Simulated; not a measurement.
**CaMn2P2: single point with PBE**

**The experiment to reproduce.**

“First-order transitions at the Neel temperatures of trigonal SrMn2P2 and CaMn2P2 single crystals containing corrugated-honeycomb Mn sublattices”, 2021, arxiv:2105.02394 reports, for a bulk crystal of CaMn2P2: band gap 0.088 ± 0.001 eV (from transport).

The system is CaMn2P2.

```
Mn Ca P
1.0
     3.79455    0.00000    0.00000
    -1.89728    3.28618    0.00000
     0.00000    0.00000    6.78174
Mn Ca P
2 1 2
Direct
  0.66667 0.33333 0.38335
  0.33333 0.66667 0.61665
  0.00000 0.00000 0.00000
  0.33333 0.66667 0.28199
  0.66667 0.33333 0.71801
```

The cell is a database's computed one.

```yaml
Program: an electronic-structure code
Task: single point
Functional: PBE
Potentials_or_basis: all-electron LAPW, scalar-relativistic
Cutoff: 304 eV (chosen from the basis error)
Basis_error_allowed: 0.001 eV/atom
k_mesh: 8 × 8 × 4
Occupations: fermi-dirac, width 0.05 eV
Spin: collinear spin, ferromagnetic start
Starting_moments: "[4.0, 4.0, 0.0, 0.0, 0.0] μB"
```

- Pressure: -0.4 GPa
- Largest force: 0.058 eV/Å
- Band gap on the k mesh: none (metal or under the smearing width)
- Net moment: 3.90 μB per cell
- Absolute moment: 4.42 μB per cell
- Site moments: Mn +2.00; Ca -0.00; P -0.08 μB
- Loewdin charges: Mn +0.47; Ca +1.55; P -0.77 e

Forces on the atoms (eV/Å):
```
Mn   0.000  0.000  0.058
Mn   0.000  0.000 -0.058
Ca   0.000  0.000  0.000
P    0.000  0.000  0.019
P    0.000  0.000 -0.019
```

Stress tensor (GPa, compression positive):
```
-0.37  0.00  0.00
 0.00 -0.37  0.00
 0.00  0.00 -0.56
```

Levels at points of the mesh, in eV from the Fermi level:
Spin up:
```tsv
k point	band 37	band 38	band 39	band 40	band 41	band 42
(0.00, 0.00, 0.00)	-0.75	1.40	1.40	2.02	2.40	2.76
(0.00, 0.00, -0.50)	-0.84	0.50	1.53	1.53	2.15	2.15
(0.00, -0.50, 0.00)	-0.92	-0.86	-0.77	-0.62	0.16	1.52
(0.00, -0.50, -0.50)	-0.93	-0.91	-0.86	-0.42	0.98	1.92
```
Spin down:
```tsv
k point	band 32	band 33	band 34	band 35	band 36	band 37	band 38	band 39
(0.00, 0.00, 0.00)	-2.93	-0.71	-0.71	0.63	0.83	0.83	2.21	2.46
(0.00, 0.00, -0.50)	-2.80	-0.54	-0.54	0.64	0.64	0.75	1.28	2.10
(0.00, -0.50, 0.00)	-2.42	-1.14	-0.94	-0.32	0.29	0.37	0.73	0.94
(0.00, -0.50, -0.50)	-2.57	-1.00	-0.91	-0.36	-0.14	0.63	0.73	1.07
```

Run time: 19 s on 4 threads of Intel(R) Xeon(R) 6975P-C (Granite Rapids), on a shared host, peak memory 0.93 GiB.

A measured gap of CaMn2P2 is 0.088 eV (from transport; “First-order transitions at the Neel temperatures of trigonal SrMn2P2 and CaMn2P2 single crystals containing corrugated-honeycomb Mn sublattices”, 2021, arxiv:2105.02394); the calculated 0.00 eV misses it by -0.09 eV. The value is that of PBE on a finite k mesh, which can miss the band edges, without temperature or zero-point motion. Semilocal functionals fall short of measured gaps as a rule. The run's magnetic order (collinear spin, ferromagnetic start) needn't be the measured crystal's. The cell is a database's relaxed one, not the measured one, which moves gaps too.

Caveat: the atomic charges don't sum to the cell's charge; only a ferromagnetic start was run, and an antiferromagnetic order may lie lower in energy.
